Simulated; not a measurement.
Runs of the program on EuCo2As2. It takes space group I4/mmm (No. 139, tetragonal). The conventional cell has a = 4.024 Å, b = 4.024 Å, c = 10.417 Å, α = 90.00°, β = 90.00°, γ = 90.00°. Eu (site symmetry 4/mmm) has 8 As at 3.20 Å and 8 Co at 3.29 Å as nearest neighbours. As (site symmetry 4mm) has 4 Co at 2.32 Å as nearest neighbours. Co (site symmetry -4m2) has 4 As at 2.32 Å as nearest neighbours. The cell is a database's computed one.

| spin | k mesh | gap on the mesh (eV) | pressure (GPa) | moment (μB) | largest force (eV/Å) |
| --- | --- | --- | --- | --- | --- |
| collinear, ferrimagnetic start | 9 × 9 × 9 | none | 1.5 | 8.40 | 0.42 |
| collinear, antiferromagnetic start | 9 × 9 × 9 | none | 1.5 | 8.40 | 0.42 |
| off | 9 × 9 × 9 | none | -2.7 | - | 0.61 |
| collinear, ferromagnetic start | 9 × 9 × 9 | none | 1.5 | 8.40 | 0.42 |
| collinear, random start | 9 × 9 × 9 | none | (b) | 5.36 | (a) |
| non-collinear, random start | 7 × 7 × 7 | none | 1.6 | 8.43 | 0.41 |

Alike in all rows: task single point; level PBE; potentials or basis built-in PAW; cell as given; cutoff (eV) 420; smearing fermi-dirac 0.05 eV.

Problem. Estimate the missing entries.

Solution. (a) 0.40; (b) 1.7.

Caveats: without U or exact exchange the f levels are misplaced, which can close gaps and shift moments and volumes; spin-orbit coupling is left out, which moves the levels of the heavy elements (some runs); the starting moments weren't kept (some runs).

A k mesh can miss the band edges, and the runs leave out spin-orbit coupling on As, Eu.

A gap of «none» marks a metal or a gap under the smearing width.

Run times: 6 timed runs behind this (PBE single point; inputs of 5 atoms) took 23 s to 6.2 min of wall time each (median 2.3 min), on 2 threads of Arm Neoverse V1. Launch command: `dft run input.yaml --threads 2 --pin off --max-ram 5632MiB --backend cpu --events-out ev --progress --plain --runs-dir out`. The hosts were shared, so the times are rough. The program was a development build.
